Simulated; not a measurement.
What settings do to one calculation: an added Be started as a split pair with a Be atom in zincblende BeSe, 17 atoms, charge +2

unnamed code (PAW, plane waves), atoms fixed. The base input:

```yaml
crystal:
  lattice:
    - [10.257643, 0.000000, 0.000000]
    - [0.000000, 5.128821, 0.000000]
    - [0.000000, 0.000000, 5.128821]
  atoms:
    - { symbol: Be, position: [0.003649, 0.006720, 0.996681] }
    - { symbol: Be, position: [0.494543, 0.006154, 0.010296] }
    - { symbol: Be, position: [0.251197, 0.497530, 0.992666] }
    - { symbol: Be, position: [0.751281, 0.496331, 0.999628] }
    - { symbol: Be, position: [0.247672, 0.996039, 0.499863] }
    - { symbol: Be, position: [0.751237, 0.004507, 0.485234] }
    - { symbol: Be, position: [0.003303, 0.502142, 0.511902] }
    - { symbol: Be, position: [0.421763, 0.343808, 0.497167] }
    - { symbol: Be, position: [0.571915, 0.644251, 0.495793] }
    - { symbol: Se, position: [0.126848, 0.236104, 0.241913] }
    - { symbol: Se, position: [0.620842, 0.257755, 0.257030] }
    - { symbol: Se, position: [0.376279, 0.757421, 0.253207] }
    - { symbol: Se, position: [0.876918, 0.759003, 0.250491] }
    - { symbol: Se, position: [0.373780, 0.253476, 0.735130] }
    - { symbol: Se, position: [0.873586, 0.237894, 0.736250] }
    - { symbol: Se, position: [0.121107, 0.747360, 0.754887] }
    - { symbol: Se, position: [0.627572, 0.747799, 0.745993] }
kpoints:
  mp_grid: { grid: [2, 2, 2], shift: [0.5, 0.5, 0.5] }
hamiltonian:
  xc: pbesol
total_charge: 2
scf:
  occupations: { method: fermi_dirac, width: 0.01 }
output:
  forces: true
  eigenvalues: true
  populations: true
  charged_corrections: { epsilon: 7 }
```

Command:

```sh
dft run in.yaml --threads 8 --pin off --max-ram 13300MiB --runs-dir r --events-out ev --progress --plain
```

It converged in 9 iterations and 1 s of wall time on 8 threads of an EPYC 9R45 processor, on a host shared with other runs; peak host memory 0.83 GiB; largest force component 29.55 eV/Å. The cutoff was the default, 420 eV. The base isn't a converged reference: it has few k points, and its atoms are unrelaxed, some of them close together, so close that their PAW spheres overlap, which can drive the changes below. Each run below changes the keys shown and caps the iterations.

```tsv
run	changed	ending	iterations	free energy less the base (meV per atom)	rms change of forces (eV/Å)	change of pressure (GPa)	wall time (s, shared host)
1	n_extra_bands 0, dispersion rvv10, max_iter 50	refused	–	–	–	–	–
2	accuracy high, max_iter 80	converged	12	0.0	0.000	–	1.1 CPU
3	max_iter 50, total_charge 4	converged	9	other zero	0.627	–	0.9 CPU
4	dr2_threshold 1e-12, dispersion rvv10, max_iter 90	refused	–	–	–	–	–
5	accuracy low (cutoff and grids as in the base), mixing beta 0.1, max_iter 80, total_charge 1	converged	13	other zero	0.424	–	1.2 CPU
6	n_extra_bands 4, max_iter 90	converged	9	0.0	0.000	–	0.8 CPU
7	accuracy high, mixing beta 0.4, max_iter 60	converged	12	0.0	0.000	–	1.1 CPU
8	accuracy high, width 0.03 eV, max_iter 80, total_charge 4	converged	12	other zero	0.626	–	1 CPU
```

«Other zero»: another functional, charge or dispersion term moves the zero of energy, so the difference says nothing of accuracy.

Task: Which changes leave the result alone, and which of the same physical model moves the forces most?

Result: The forces move by under 0.002 eV/Å in runs 2, 6, 7. Among the runs with the same functional, charge and dispersion term, none moves them by over 0.01 eV/Å.

Task: Why did some runs give no result?

Result: - run 1: inconsistent input (hamiltonian.dispersion, hamiltonian.xc): `dispersion: rvv10` has no transferable b for PBE exchange — Sabatini et al. (2013) fitted b=6.3 to rPW86, and the PBE refits of Peng & Perdew (2017) are task-dependent (b=6.6 S22 / b=10.0 layered). …
- run 4: inconsistent input (hamiltonian.dispersion, hamiltonian.xc): `dispersion: rvv10` has no transferable b for PBE exchange — Sabatini et al. (2013) fitted b=6.3 to rPW86, and the PBE refits of Peng & Perdew (2017) are task-dependent (b=6.6 S22 / b=10.0 layered). …
